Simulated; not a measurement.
# GaCuSe2: the effect of target pressure

GaCuSe2:

```
Se Ga Cu
1.0
    -2.80955    2.80955    5.51300
     2.80955   -2.80955    5.51300
     2.80955    2.80955   -5.51300
Se Ga Cu
4 2 2
Direct
  0.12562 0.62500 0.00062
  0.87500 0.87438 0.49938
  0.62438 0.12500 0.99938
  0.37500 0.37562 0.50062
  0.25000 0.75000 0.50000
  0.50000 0.50000 0.00000
  0.75000 0.25000 0.50000
  0.00000 0.00000 0.00000
```

Alike in all runs:

```yaml
Program: an electronic-structure code
Task: relaxation of cell and atoms
Functional: r2SCAN
Potentials_or_basis: built-in PAW
Cutoff: "500 eV (not typed: the program's choice for these potentials)"
k_mesh: 7 × 7 × 7
Occupations: fermi-dirac, width 0.05 eV
Spin: no spin polarisation
```

Each run relaxes the cell or the atoms first.

```csv
target pressure,relaxed volume (Å³/atom),gap on the mesh (eV)
0 GPa,21.81,0.57
2 GPa,21.24,0.69
5 GPa,?,?
10 GPa,19.54,1.11
20 GPa,18.14,1.52
30 GPa,17.13,1.66
```

Task: What does the run with target pressure 5 GPa give?

Result: Relaxed volume 20.51 Å³/atom; gap on the mesh 0.86 eV.

Worked out: In Murnaghan's law V^(-B') rises as a straight line in P. The other rows fit best with B' = 4.2, V0 = 21.81 Å³/atom and B0 = 72 GPa, which gives 20.52 Å³/atom at 5 GPa, against the run's 20.51. A parabola through the other rows of the gap on the mesh, of slope 0.0569 eV per GPa there, gives 0.87 eV, against the run's 0.86.

Caveats: odd divisions of the mesh miss points on the zone boundary, where band edges often lie, so the gap on the mesh can be too wide; the plane-wave basis is chosen anew once the cell has moved, so the energies of steps on either side of that aren't comparable; the PAW data sets come from PBE, with cores solved anew for the run's functional, which leaves a small shift of forces and pressure; the volume moved by over 15 % (some runs).

A k mesh can miss the band edges.

Cost: 6 timed runs behind this (r2SCAN cell relaxation; inputs of 8 atoms) took 2.4 to 4.9 min of wall time each (median 3.1 min), on 4 threads of Arm Neoverse V2. Launch command: `dft run input.yaml --threads 4 --pin off --max-ram 11264MiB --backend cpu --events-out ev --progress --plain --runs-dir out`. The hosts were shared with other jobs. The program was a development build.
